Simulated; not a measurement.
# VN: levels of theory

The task, for VN: compare levels of theory.

Computed with an electronic-structure code (DFT PBE, scalar-relativistic, plane waves, PAW, and further levels as typed in the inputs, unless a step's input says otherwise).

**Experimental background.**

Vanadium nitride, VN: measured properties of the rock-salt phase

Q: How large is the cubic cell?
A: Reference works give a = 0.414 nm [5], 0.4139 nm [7] and 4.13 kX [6]; the last converts to about 0.414 nm. In a porous single-crystalline monolith grown from BiVO₄ in ammonia, aberration-corrected STEM shows lattice spacings of 0.239 nm for (111) and 0.124 nm for (311) [11], compatible with that cell within the rounding of image measurements. Compiled densities are 6.04 [12] and 6.10 g/cm³ [13, 14]. The nitrogen content of VN varies, and the cell shrinks as nitrogen is lost, so the compiled figures are not fine tests. Thermal expansion and zero-point motion make the room-temperature cell edge larger than a static one, by roughly 0.001 nm.

Q: How stiff is it?
A: Nanoindentation of a stoichiometric, 300 nm single-crystal (001) film on MgO gives an elastic modulus of 333 ± 8 GPa at room temperature [3]. The evaluation uses a calculated Poisson's ratio [3], so the result is not wholly independent of theory. A compiled Young's modulus for ceramic VN is much higher, 460 GPa [4].

Q: How does it conduct, and when does it superconduct?
A: A 30 nm epitaxial film on MgO(001), slightly rich in vanadium (V:N = 52.5:47.5), has a room-temperature resistivity of 42.5 μΩ cm and a resistive transition with its midpoint at 7.7 K [10]. Compiled transition temperatures are 8.20 K [8] and 8.5 K, the latter for at most about 1% nonmetal vacancies [9]. The paper links the film's resistance on cooling to a structural transition from cubic to tetragonal at 250 K [10]. Its 7.7 K therefore probably belongs to the tetragonal phase, as the compiled temperatures may too, and a calculation on the ideal cubic cell would then treat a different structure.

Q: What are the thermal data?
A: The compiled standard entropy at 298 K is 37.3 ± 0.4 J/(K mol) [1], or 37 J/(K mol) in a second work [2]. The compiled mean linear expansion coefficient between 20 and 1000 °C is 8.1 × 10⁻⁶ /K [12]. A compiled formation enthalpy of −170.8 kJ/mol [6] is an old value; the usual one is about −217 kJ/mol.

Q: Where do the core levels lie?
A: In situ XPS on the same kind of 30 nm film places N 1s at 397.4 eV and V 2p₁/₂ at 521.1 eV, on an energy scale calibrated to V 2p₃/₂ at 513.6 eV [10]. The vanadium spin-orbit splitting is thus 7.5 eV, a difference that does not depend on the energy reference.

Sources

[1] a printed reference work, on thermochemical data of vanadium and tungsten compounds
[2] a printed reference work, on thermochemical data of inorganic compounds and alloy phase diagrams
[3] "Adaptive hard and tough mechanical response in single-crystal B1 VNx ceramics via control of anion vacancies" (2020, arXiv:2001.08933)
[4] a printed reference work, on properties of ceramic nitrides, borides, silicides and oxides
[5] a printed reference work, on lattice parameters of common binary compounds
[6] a printed reference work, on carbide, nitride and boride phases in superalloys
[7] a printed reference work, on nitriding of steels and alloy nitride formation
[8] a printed reference work, on superconducting transition temperatures of intermetallic compounds
[9] a printed reference work, on superconducting transition temperatures of transition metal compounds
[10] "Epitaxial growth and superconducting properties of thin-film PdFe/VN and VN/PdFe bilayers on MgO(001) substrates" (2020, doi:10.3762/bjnano.11.65)
[11] "Porous Single-Crystalline Monolith to Enhance Catalytic Activity and Stability" (2022, doi:10.34133/2022/9861518)
[12] a printed reference work, on properties and synthesis of non-oxide refractory compounds
[13] a printed reference work, on chemical vapour deposition of diamond films
[14] a printed reference work, on nitriding of steel and alloy nitride properties

This is context; the session makes no direct comparison.

## Step 1: The starting structure

It takes space group Fm-3m (No. 225, cubic). The conventional cell has a = 4.130 Å, b = 4.130 Å, c = 4.130 Å, α = 90.00°, β = 90.00°, γ = 90.00°. Around V (site symmetry m-3m) lie 6 N at 2.06 Å. N (site symmetry m-3m) is surrounded by 6 V at 2.06 Å.

As a file:

```
CELL_PARAMETERS angstrom
0.00000 2.06500 2.06500
2.06500 0.00000 2.06500
2.06500 2.06500 0.00000
ATOMIC_POSITIONS crystal
V 0.00000 0.00000 0.00000
N 0.50000 0.50000 0.50000
```

## Step 2: Relaxing cell and atoms: VN, no spin

Contents of input.yaml:

```yaml
crystal:
  lattice:
    - [0.0, 2.065, 2.065]
    - [2.065, 0.0, 2.065]
    - [2.065, 2.065, 0.0]
  atoms:
    - { symbol: V, position: [0.0, 0.0, 0.0] }
    - { symbol: "N", position: [0.5, 0.5, 0.5] }
scf:
  occupations: { method: gaussian, width: 0.1 }
output:
  forces: true
  stress: true
  eigenvalues: true
hamiltonian:
  xc: pbe
kpoints:
  mp_grid: { grid: [16, 16, 16] }
relax:
  f_tol: 0.005
  max_steps: 60
  cell: { stress_tol: 0.02 }
```

Launch:

```bash
$ dft run input.yaml --threads 2 --pin off --max-ram 14336MiB --backend cpu --events-out ev --progress --plain --runs-dir out
```

Log:

```text
Warning: RAYON_NUM_THREADS=2 ignored (pool sized by the plan → 2); use --threads N
Engine: dft, x86_64-unknown-linux-gnu
Pseudopotentials: kind: paw
Pseudopotential: V, paw, valence charge 13, recommended cutoff 420 eV (normal), V.paw
Pseudopotential: N, paw, valence charge 5, recommended cutoff 420 eV (normal), N.paw
Functional definition: PBE
  parameter kappa = 0.804
  parameter beta = 0.06672455060314922
  exchange = pbe_x(kappa = kappa, mu = beta*pi^2/3)
  correlation = pbe_c(beta = beta)
Crystal: 2 atoms, lattice volume = 17.611 Å³
Basis set: ecut = 420 eV, 331 PW (Γ), exchange–correlation on 40×40×40 points (8 copies of the dense FFT grid, shifted against one another)
Bands: 13, of which v1, the nominal top of the filled ones, is band 9 counted from 1 (8 counted from 0)
Symmetry: 48 space group operations
Space group: Fm-3m (ITA 225), of the structure as read, at distance tolerance 2.6e-5 Å
k-points: 145 of 4096
Non-local potential: V, projectors of the file, l = 0: 3, l = 1: 2, l = 2: 3, l = 3: 1
Non-local potential: N, projectors of the file, l = 0: 2, l = 1: 2, l = 2: 1
PAW form: soft (Blöchl's): semilocal exchange-correlation on the pseudo side does not see the compensation charge
PAW one-centre angular grid: V, 590 points (default); XC on 64 Gauss nodes
PAW one-centre angular grid: N, 110 points (default); XC on 64 Gauss nodes
Initial density: superposition of atomic densities (neutral atoms: chi_scale 0, normalization atom), corrected by the library's trained network
Initial wavefunctions: pseudopotential atomic-orbital guess
Functional: x = pbe(κ = 0.804, μ = 0.2195149727645171), c = pbe(β = 0.06672455060314922)
SCF iter   1: F=—  HF=-3298.355511 eV  |F-HF|=—  |Δ(HF+E_count)|=         —  Δρ=3.33e-3  dr2=3.67e-4  ethr=1.77e-3  ⟨swp⟩=4.4  Hψ=19810  notcnv=0
automatic band count: the SCF goes on with 17 bands, as 13 were too few: the levels above may hold too much charge
preconditioner: auto → none  [metal: Δε(μ)=0.034 eV  Ē_g=14.649 eV  σ=0.100 eV  W_gap=0.19  n_scr=8 (ndim 8)  ℏωp=28.0 eV  f_vac=0.000  D(μ)=1.68/eV (n_scr^D=14)  sad-step TF]
SCF iter   2: F=—  HF=-3298.355718 eV  |F-HF|=—  |Δ(HF+E_count)|=   2.07e-4  Δρ=1.89e-3  dr2=1.33e-4  ethr=2.04e-6  ⟨swp⟩=1.2  Hψ=3706  notcnv=0
SCF iter   3: F=—  HF=-3298.355884 eV  |F-HF|=—  |Δ(HF+E_count)|=   1.66e-4  Δρ=1.02e-4  dr2=9.59e-7  ethr=7.41e-7  ⟨swp⟩=2.2  Hψ=2658  notcnv=0
SCF iter   4: F=—  HF=-3298.355893 eV  |F-HF|=—  |Δ(HF+E_count)|=   9.04e-6  Δρ=2.67e-5  dr2=7.59e-8  ethr=5.33e-9  ⟨swp⟩=2.0  Hψ=3205  notcnv=0
iter 5 did not close the SCF: its close was put off for the readings that it lacked (scf_convergence_deferred on its scf_iter line)
SCF iter   5: F=-3298.355893 eV  HF=-3298.355893 eV  |F-HF|=4.09e-12  |Δ(HF+E_count)|=   2.98e-8  Δρ=1.84e-6  dr2=3.33e-10  ethr=4.22e-10  ⟨swp⟩=2.0  Hψ=3357  notcnv=0
SCF iter   6: F=-3298.355893 eV  HF=-3298.355893 eV  |F-HF|=2.27e-12  |Δ(HF+E_count)|=  1.25e-10  Δρ=4.15e-7  dr2=1.70e-11  ethr=1.85e-12  ⟨swp⟩=3.3  Hψ=7811  notcnv=0
SCF 1 converged in 6 iterations: F = -3298.355893 eV  dr2 = 1.70e-11
relax step   1: F+E_penalty+E_count = -3298.35589271 eV  Δ(F+E_penalty+E_count) = +0.000e0 eV  max|allowed force component| = 5.916e-30 eV/Å  Δτ_max = 0.0000 Å  P = -3.020 GPa  Ω = 17.611 Å³  (6 SCF iters, dr2 threshold 1.00e-7 eV, accepted)
Crystal: 2 atoms, lattice volume = 17.496 Å³
Bands: 17, of which v1, the nominal top of the filled ones, is band 9 counted from 1 (8 counted from 0)
Initial density: handed on by an earlier stage of this run
Initial wavefunctions: those handed on with the density
iter 1 solved again at ethr=2.77e-6 eV; its pass at ethr=3.10e-3 eV (dr2=4.99e-4 eV) is discarded
SCF iter   1: F=—  HF=-3298.357840 eV  |F-HF|=—  |Δ(HF+E_count)|=         —  Δρ=1.61e-3  dr2=4.97e-4  ethr=2.77e-6  ⟨swp⟩=1.1  Hψ=11962  notcnv=0
preconditioner: auto → none  [metal: Δε(μ)=0.031 eV  Ē_g=14.733 eV  σ=0.100 eV  W_gap=0.17  n_scr=8 (ndim 8)  ℏωp=28.1 eV  f_vac=0.000  D(μ)=1.67/eV (n_scr^D=14)]
SCF iter   2: F=—  HF=-3298.357777 eV  |F-HF|=—  |Δ(HF+E_count)|=   6.37e-5  Δρ=7.66e-4  dr2=1.19e-4  ethr=2.76e-6  ⟨swp⟩=1.0  Hψ=2465  notcnv=0
SCF iter   3: F=—  HF=-3298.357765 eV  |F-HF|=—  |Δ(HF+E_count)|=   1.14e-5  Δρ=5.89e-5  dr2=4.31e-7  ethr=6.63e-7  ⟨swp⟩=1.0  Hψ=2465  notcnv=0
iter 4 did not close the SCF: its close was put off for the readings that it lacked (scf_convergence_deferred on its scf_iter line)
SCF iter   4: F=-3298.357765 eV  HF=-3298.357765 eV  |F-HF|=5.31e-9  |Δ(HF+E_count)|=   7.63e-8  Δρ=1.45e-5  dr2=1.97e-8  ethr=2.40e-9  ⟨swp⟩=2.5  Hψ=3504  notcnv=0
iter 5 did not close the SCF: its close was put off for the readings that it lacked (scf_convergence_deferred on its scf_iter line)
SCF iter   5: F=-3298.357765 eV  HF=-3298.357765 eV  |F-HF|=6.55e-11  |Δ(HF+E_count)|=   2.55e-9  Δρ=9.16e-7  dr2=3.97e-11  ethr=1.09e-10  ⟨swp⟩=1.3  Hψ=2619  notcnv=0
SCF iter   6: F=-3298.357765 eV  HF=-3298.357765 eV  |F-HF|=9.09e-13  |Δ(HF+E_count)|=  8.09e-11  Δρ=1.25e-7  dr2=8.79e-13  ethr=1.00e-12  ⟨swp⟩=1.0  Hψ=6039  notcnv=0
SCF 2 converged in 6 iterations: F = -3298.357765 eV  dr2 = 8.79e-13
relax step   2: F+E_penalty+E_count = -3298.35776507 eV  Δ(F+E_penalty+E_count) = -1.872e-3 eV  max|allowed force component| = 2.630e-29 eV/Å  Δτ_max = 0.0000 Å  P = -0.987 GPa  Ω = 17.496 Å³  energy of the carried Pulay correction = +4.315e-4 eV  (6 SCF iters, dr2 threshold 2.00e-7 eV, accepted)
Crystal: 2 atoms, lattice volume = 17.441 Å³
iter 1 solved again at ethr=6.49e-7 eV; its pass at ethr=3.10e-3 eV (dr2=1.17e-4 eV) is discarded
SCF iter   1: F=—  HF=-3298.358149 eV  |F-HF|=—  |Δ(HF+E_count)|=         —  Δρ=7.83e-4  dr2=1.17e-4  ethr=6.49e-7  ⟨swp⟩=1.0  Hψ=11072  notcnv=0
preconditioner: auto → none  [metal: Δε(μ)=0.033 eV  Ē_g=14.766 eV  σ=0.100 eV  W_gap=0.18  n_scr=8 (ndim 8)  ℏωp=28.1 eV  f_vac=0.000  D(μ)=1.66/eV (n_scr^D=14)]
SCF iter   2: F=—  HF=-3298.358146 eV  |F-HF|=—  |Δ(HF+E_count)|=   3.17e-6  Δρ=3.74e-4  dr2=2.82e-5  ethr=6.48e-7  ⟨swp⟩=1.0  Hψ=2465  notcnv=0
iter 3 did not close the SCF: its close was put off for the readings that it lacked (scf_convergence_deferred on its scf_iter line)
SCF iter   3: F=-3298.358141 eV  HF=-3298.358141 eV  |F-HF|=4.97e-8  |Δ(HF+E_count)|=   4.66e-6  Δρ=2.82e-5  dr2=9.25e-8  ethr=1.57e-7  ⟨swp⟩=1.0  Hψ=2465  notcnv=0
iter 4 did not close the SCF: its close was put off for the readings that it lacked (scf_convergence_deferred on its scf_iter line)
SCF iter   4: F=-3298.358141 eV  HF=-3298.358141 eV  |F-HF|=1.23e-9  |Δ(HF+E_count)|=   1.67e-8  Δρ=7.08e-6  dr2=4.59e-9  ethr=5.14e-10  ⟨swp⟩=2.7  Hψ=3688  notcnv=0
iter 5 did not close the SCF: its close was put off for the readings that it lacked (scf_convergence_deferred on its scf_iter line)
SCF iter   5: F=-3298.358141 eV  HF=-3298.358141 eV  |F-HF|=1.64e-11  |Δ(HF+E_count)|=  5.33e-10  Δρ=4.15e-7  dr2=6.36e-12  ethr=2.55e-11  ⟨swp⟩=1.4  Hψ=2665  notcnv=0
SCF iter   6: F=-3298.358141 eV  HF=-3298.358141 eV  |F-HF|=0.00e0  |Δ(HF+E_count)|=  1.91e-11  Δρ=5.98e-8  dr2=1.85e-13  ethr=1.00e-12  ⟨swp⟩=1.0  Hψ=5510  notcnv=0
SCF 3 converged in 6 iterations: F = -3298.358141 eV  dr2 = 1.85e-13
relax step   3: F+E_penalty+E_count = -3298.35814116 eV  Δ(F+E_penalty+E_count) = -3.761e-4 eV  max|allowed force component| = 3.123e-30 eV/Å  Δτ_max = 0.0000 Å  P = +0.015 GPa  Ω = 17.441 Å³  energy of the carried Pulay correction = +6.398e-4 eV  (6 SCF iters, dr2 threshold 2.00e-7 eV, accepted)
[... 17 lines left out ...]
relax step   4: F+E_penalty+E_count = -3298.35751243 eV  Δ(F+E_penalty+E_count) = +6.287e-4 eV  max|allowed force component| = 3.977e-30 eV/Å  Δτ_max = 0.0000 Å  P = -0.033 GPa  Ω = 17.441 Å³  stress off target by 3.34e-2 GPa  SCF on the basis re-selected at this cell (its energy is not comparable with the rows above)  (9 SCF iters)
[... 16 lines left out ...]
relax step   5: F+E_penalty+E_count = -3298.35751958 eV  Δ(F+E_penalty+E_count) = -7.146e-6 eV  max|allowed force component| = 2.209e-29 eV/Å  Δτ_max = 0.0000 Å  P = -0.000 GPa  Ω = 17.439 Å³  energy of the carried Pulay correction = +6.954e-6 eV  (7 SCF iters, accepted)
iter 1 solved again at ethr=4.73e-11 eV; its pass at ethr=3.10e-3 eV (dr2=8.52e-9 eV) is discarded
SCF iter   1: F=—  HF=-3298.357507 eV  |F-HF|=—  |Δ(HF+E_count)|=         —  Δρ=2.01e-6  dr2=4.76e-10  ethr=4.73e-11  ⟨swp⟩=3.2  Hψ=18049  notcnv=0
SCF iter   2: F=—  HF=-3298.357520 eV  |F-HF|=—  |Δ(HF+E_count)|=   1.23e-5  Δρ=9.94e-7  dr2=1.12e-10  ethr=2.65e-12  ⟨swp⟩=2.0  Hψ=3832  notcnv=0
SCF iter   3: F=—  HF=-3298.357520 eV  |F-HF|=—  |Δ(HF+E_count)|=  3.18e-12  Δρ=6.58e-7  dr2=4.97e-11  ethr=1.00e-12  ⟨swp⟩=1.0  Hψ=2465  notcnv=0
SCF iter   4: F=—  HF=-3298.357520 eV  |F-HF|=—  |Δ(HF+E_count)|=  2.27e-12  Δρ=4.30e-7  dr2=2.17e-11  ethr=1.00e-12  ⟨swp⟩=1.0  Hψ=2465  notcnv=0
SCF iter   5: F=—  HF=-3298.357520 eV  |F-HF|=—  |Δ(HF+E_count)|=  1.82e-12  Δρ=3.25e-7  dr2=1.25e-11  ethr=1.00e-12  ⟨swp⟩=1.0  Hψ=2465  notcnv=0
SCF iter   6: F=—  HF=-3298.357520 eV  |F-HF|=—  |Δ(HF+E_count)|=    0.00e0  Δρ=2.66e-7  dr2=8.36e-12  ethr=1.00e-12  ⟨swp⟩=1.0  Hψ=2465  notcnv=0
iter 7 did not close the SCF: its close was put off for the readings that it lacked (scf_convergence_deferred on its scf_iter line)
SCF iter   7: F=-3298.357520 eV  HF=-3298.357520 eV  |F-HF|=0.00e0  |Δ(HF+E_count)|=    0.00e0  Δρ=7.98e-8  dr2=7.64e-13  ethr=1.00e-12  ⟨swp⟩=1.0  Hψ=2465  notcnv=0
iter 8 did not close the SCF: its close was put off for the readings that it lacked (scf_convergence_deferred on its scf_iter line)
SCF iter   8: F=-3298.357520 eV  HF=-3298.357520 eV  |F-HF|=9.09e-13  |Δ(HF+E_count)|=  4.55e-13  Δρ=2.36e-8  dr2=7.04e-14  ethr=1.00e-12  ⟨swp⟩=1.0  Hψ=2465  notcnv=0
iter 9 did not close the SCF: its close was put off for the readings that it lacked (scf_convergence_deferred on its scf_iter line)
SCF iter   9: F=-3298.357520 eV  HF=-3298.357520 eV  |F-HF|=1.36e-12  |Δ(HF+E_count)|=  4.55e-13  Δρ=5.47e-8  dr2=3.62e-13  ethr=1.00e-12  ⟨swp⟩=1.0  Hψ=2465  notcnv=0  recentre
iter 10 did not close the SCF: its close was put off for the readings that it lacked (scf_convergence_deferred on its scf_iter line)
SCF iter  10: F=-3298.357520 eV  HF=-3298.357520 eV  |F-HF|=0.00e0  |Δ(HF+E_count)|=  4.55e-13  Δρ=1.66e-9  dr2=1.34e-16  ethr=1.00e-12  ⟨swp⟩=1.0  Hψ=2465  notcnv=0
SCF iter  11: F=-3298.357520 eV  HF=-3298.357520 eV  |F-HF|=9.09e-13  |Δ(HF+E_count)|=  4.55e-13  Δρ=1.02e-9  dr2=8.46e-17  ethr=1.00e-12  ⟨swp⟩=2.0  Hψ=5890  notcnv=0
SCF 6 converged in 11 iterations: F = -3298.357520 eV  dr2 = 8.46e-17
relax step   6: F+E_penalty+E_count = -3298.35751958 eV  Δ(F+E_penalty+E_count) = +9.095e-13 eV  max|allowed force component| = 9.992e-30 eV/Å  Δτ_max = 0.0000 Å  P = -0.000 GPa  Ω = 17.439 Å³  stress off target by 4.47e-4 GPa  SCF on the basis re-selected at this cell (its energy is not comparable with the rows above)  (11 SCF iters)
basis re-selected at this cell: Δ(F+E_penalty+E_count) = +9.095e-13 eV, ΔP = -0.000 GPa vs the last step (what re-selecting the basis moved, of the pressure what is left beyond the Pulay correction that the steps carried, after the strain that the cell walked since its last selection, with what the two solves' SCF thresholds leave and, on support functions, any second-order correction that the steps lacked; it is no measure of the basis error at this ecutwfc). This SCF's stress stands 4.47e-4 GPa from its target on what of the cell is left free (relax.cell.stress_tol is 2.00e-2 GPa) and its largest allowed force component is 9.99e-30 eV/Å (relax.f_tol is 5.00e-3 eV/Å): within both
SCF converged after 11 iterations
Free energy (F): -3298.357520 eV
Harris-Foulkes:  -3298.357520 eV  (|F-HF|=9.09e-13)
Internal energy: -3298.349235 eV  (E = F + TS)
E sigma→0 (E₀):  -3298.353378 eV
Entropy (-TS):   -0.008284 eV (-4.142 meV/atom)
Fermi energy:    18.566329 eV
--- Per-component energies (eV) ---
  E_band       = -101.961631
  E_kinetic    = 469.761492
  E_local      = -953.086341  (includes V_loc(G=0)·N_el)
  E_nonlocal   = -1.521602
  E_hartree    = 421.111318
  E_xc         = -191.766566
  E_vxc        = -243.531479  (∫ρ·V_xc dr)
  E_paw        = -1239.394628  (= ΣΔE_a)
  E_vpaw       = -215.806681  (= ΣTr[D̂ρ^β])
  E_aug_tail   = 0.000343  (compensation charges beyond the density's cutoff)
  E_ewald      = -1803.453251
  E_smearing   = -0.008284  (= −TS)
  E_closure    = 0.000000  (closes the sum)
  Σ components = -3298.357520   (vs F -3298.357520, Δ=0.00e0)
--- Forces (eV/Å), atoms counted from 1 ---
  atom   1  V     -0.00000000     0.00000000     0.00000000
  atom   2  N      0.00000000     0.00000000    -0.00000000
  max |Σ_I F_I| component: 1.60e-29 eV/Å
--- Stress (GPa, compression-positive) ---
       -0.000447      -0.000000      -0.000000
       -0.000000      -0.000447      -0.000000
       -0.000000       0.000000      -0.000447
  P = ⅓ Tr σ = -0.0004 GPa (-0.004 kbar)
--- Band table (eV; the first three rows and the last of 145) ---
  k-point 0: bands = ["-46.8606", "-20.4917", "-20.4917", "-20.4917", "0.5404", "16.3059", "16.3059", "16.3059", "17.0061", "17.0061", "17.0061", "18.0816", "18.0816", "24.5256", "32.5902", "38.3140", "38.3140"]
  k-point 1: bands = ["-46.8578", "-20.5115", "-20.4935", "-20.4935", "0.6207", "15.7075", "15.8298", "15.8298", "17.1421", "17.1421", "17.3794", "18.5429", "18.5429", "24.7362", "32.5649", "38.2309", "38.2309"]
  k-point 2: bands = ["-46.8497", "-20.5674", "-20.4986", "-20.4986", "0.8552", "14.6901", "15.0506", "15.0506", "17.3641", "17.3641", "17.8081", "19.4513", "19.4513", "25.2762", "32.3990", "37.9178", "37.9178"]
  k-point 144: bands = ["-46.7613", "-20.7887", "-20.7887", "-20.6687", "2.7895", "12.2946", "12.2946", "12.5502", "18.6795", "18.6795", "19.7741", "20.7210", "21.4373", "30.7762", "30.7762", "31.7454", "35.4489"]
--- Relaxed structure (4 steps of the walk, 4 accepted, 2 SCFs on fresh bases) ---
  F+E_penalty+E_count = -3298.35751958 eV   max|allowed force component| = 9.992e-30 eV/Å   (the final SCF, on the basis selected at the relaxed cell)
  cell:  # Å, volume = 17.4393 Å³
    - [-9.162215355635401e-34, 2.0582575517456614, 2.0582575517456614]
    - [2.0582575517456614, 2.038148813158237e-34, 2.0582575517456614]
    - [2.0582575517456614, 2.0582575517456614, -3.3025375178054715e-34]
  atoms:
    - { symbol: V, position: [7.286357235325874e-37, -8.500750107900608e-37, -8.500750107900745e-37] }
    - { symbol: N, position: [0.49999999999999994, 0.49999999999999994, 0.49999999999999994] }
```

Run time: 5.8 s. Hardware: 2 threads of Intel Xeon 6975P-C (Granite Rapids), shared host; peak memory 0.4 GiB.

Step by step:

```csv
step,energy from step 1 (eV/cell),largest force component (eV/Å),pressure (GPa),volume (Å³)
1,0.0000,0.0000,-3.02,17.61
2,-0.0019,0.0000,-0.99,17.50
3,-0.0022,0.0000,0.02,17.44
4,-0.0016,0.0000,-0.03,17.44
5,-0.0016,0.0000,0.00,17.44
6,-0.0016,0.0000,0.00,17.44
```

Step 1 is the start. Steps 4, 6 each repeat the geometry before them on a plane-wave basis chosen anew, so the energy can jump there without any move.

Lengths and angles in the start's conventional setting:

|  | before | after | change |
| --- | --- | --- | --- |
| a (Å) | 4.130 | 4.117 | -0.3 % |
| b (Å) | 4.130 | 4.117 | -0.3 % |
| c (Å) | 4.130 | 4.117 | -0.3 % |
| volume (Å³/atom) | 8.81 | 8.72 | -1.0 % |
| shortest distance (Å) | 2.065 | 2.058 | -0.3 % |
| space group (0.01 Å) | Fm-3m | Fm-3m | same |

Forces and stress were held to the start's 48 operations: a distortion of lower symmetry was not tested.

(Part 1 of 4 ends here.)
